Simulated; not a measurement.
# Sr2NCl: equation of state with PBE

The system is Sr2NCl.

```
CELL_PARAMETERS angstrom
1.94430 1.12254 6.96590
-1.94430 1.12254 6.96590
0.00000 -2.24508 6.96590
ATOMIC_POSITIONS crystal
Sr 0.76920 0.76920 0.76920
Sr 0.23080 0.23080 0.23080
Cl 0.00000 0.00000 0.00000
N 0.50000 0.50000 0.50000
```

* Program: an electronic-structure code
* Task: equation of state
* Functional: PBE
* Potentials or basis: built-in PAW
* Cutoff: 420 eV
* Density cutoff: 1680 eV
* k mesh: 8 × 8 × 8
* Occupations: fermi-dirac, width 0.05 eV
* Spin: no spin polarisation

```
Equilibrium volume                        : 23.37 Å³/atom
Bulk modulus at fixed shape and positions : 53 GPa
Pressure derivative of the bulk modulus   : 4.4
```

Energy against volume, from the lowest point:
| volume (Å³/atom) | energy (meV/atom) |
| --- | --- |
| 21.437 | 30.76 |
| 21.893 | 17.28 |
| 22.349 | 7.93 |
| 22.805 | 2.30 |
| 23.261 | 0.00 |
| 23.717 | 0.71 |
| 24.174 | 4.13 |

All runs of the series together: 15 s on 2 threads of Intel(R) Xeon(R) 6975P-C (Granite Rapids) (shared host).

Caveat: the cell was scaled at fixed shape and fractional positions, which overstates the stiffness of a crystal with free parameters, most of all of layers and chains.
